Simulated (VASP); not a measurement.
**Th2N3: electric field gradients with PBE**

The system is Th2N3.

```
CELL_PARAMETERS angstrom
3.88550 0.00000 0.00000
-1.94275 3.36494 0.00000
0.00000 0.00000 6.18460
ATOMIC_POSITIONS crystal
Th 0.33333 0.66667 0.24168
Th 0.66667 0.33333 0.75832
N 0.00000 0.00000 0.00000
N 0.33333 0.66667 0.64973
N 0.66667 0.33333 0.35027
```

* Program: VASP 6.6.1
* Task: electric field gradients
* Functional: PBE
* Potentials or basis: VASP PAW PBE potentials, release 64 (Th, N)
* Cutoff: 520 eV
* k mesh: 6 × 6 × 4
* Occupations: fermi-dirac, width 0.01 eV
* Spin: no spin polarisation
* Dipole correction: no
* Further INCAR settings: ALGO = Normal; EDIFF = 1e-08; NBANDS = 28

```yaml
Pressure: 1.1 GPa
Largest_force: 0.706 eV/Å
Band_gap_on_the_k_mesh: none (metal or under the smearing width)
```

Forces in eV/Å, atoms in the order of the input:
```
Th   0.000  0.000  0.706
Th   0.000  0.000 -0.706
N    0.000  0.000  0.000
N    0.000  0.000 -0.306
N    0.000  0.000  0.306
```

Stress tensor (GPa, compression positive):
```
 2.14  0.00  0.00
 0.00  2.14  0.00
 0.00  0.00 -0.97
```

Levels at points of the mesh, in eV from the Fermi level:
```tsv
k point	band 17	band 18	band 19	band 20	band 21	band 22	band 23	band 24
(0.00, 0.00, 0.00)	-2.31	-0.52	-0.52	0.00	2.96	3.16	3.16	4.43
(0.50, 0.00, 0.00)	-0.46	-0.42	-0.32	-0.14	2.47	3.51	4.31	4.48
(0.00, 0.00, 0.50)	-1.25	-0.92	-0.38	-0.38	3.37	3.37	3.54	3.84
(0.50, 0.00, 0.50)	-0.87	-0.75	-0.10	0.26	3.15	3.59	4.02	4.42
```

Electric field gradients, principal values (V/Å²):
```csv
atom,Vxx,Vyy,Vzz
1 Th,-142.300,-142.302,284.602
2 Th,-142.300,-142.302,284.602
3 N,10.922,10.923,-21.845
4 N,-7.483,-7.483,14.966
5 N,-7.483,-7.483,14.966
```

It took 58 s on 1 thread of Intel(R) Xeon(R) 6975P-C (Granite Rapids), on a shared host, peak memory 0.23 GiB.

Caveat: spin-orbit coupling is left out, which moves the levels of the heavy elements.
